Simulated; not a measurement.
CsO2:

```
Cs O
1.0
    -2.23850    2.23850    3.67500
     2.23850   -2.23850    3.67500
     2.23850    2.23850   -3.67500
Cs O
1 2
Cartesian
  0.0000 0.0000 0.0000
  0.0000 0.0000 4.2711
  0.0000 0.0000 3.0789
```

| Item | Value |
| --- | --- |
| Program | unnamed code |
| Task | single point |
| Functional | PBE |
| Potentials or basis | built-in PAW |
| Cutoff | 420 eV (not typed: the program's choice for these potentials) |
| k mesh | 8 × 8 × 8 |
| Occupations | fermi-dirac, width 0.05 eV |
| Spin | no spin polarisation |

On this cell: pressure 7.4 GPa; largest force 9.228 eV/Å; band gap on the k mesh none (metal or under the smearing width).

The same run follows on a disturbed copy (atoms moved at random, drawn with an rms of 0.05 Å):

```
Cs O
1.0
    -2.23850    2.23850    3.67500
     2.23850   -2.23850    3.67500
     2.23850    2.23850   -3.67500
Cs O
1 2
Direct
  0.99285 0.01039 0.00210
  0.57888 0.58809 0.01116
  0.41768 0.41028 0.00182
```

What changes?

The energy (extrapolated to zero smearing) moves by -56.2 meV/atom; pressure 6.1 GPa; largest force 7.447 eV/Å; band gap on the k mesh none (metal or under the smearing width).

Forces in eV/Å, atoms in the order of the input:
```
Cs  -0.029  0.052 -0.042
O    0.316 -0.111  7.439
O   -0.286  0.059 -7.397
```

Stress tensor (GPa, compression positive):
```
-0.12 -0.04  0.88
-0.04 -0.16 -0.24
 0.88 -0.24 18.52
```

Caveats: an odd number of electrons without spin polarisation forces a metal; a magnetic or distorted state may lie lower.

Run times: of two timed runs behind this (PBE single point; inputs of 3 atoms), the shorter took 2.8 s of wall time and the longer 25 s, on 2 threads of Arm Neoverse V1. Launch command: `dft run input.yaml --threads 2 --pin off --max-ram 5120MiB --backend cpu --events-out ev --progress --plain --runs-dir out`. The hosts were shared with other jobs. The program was a development build.
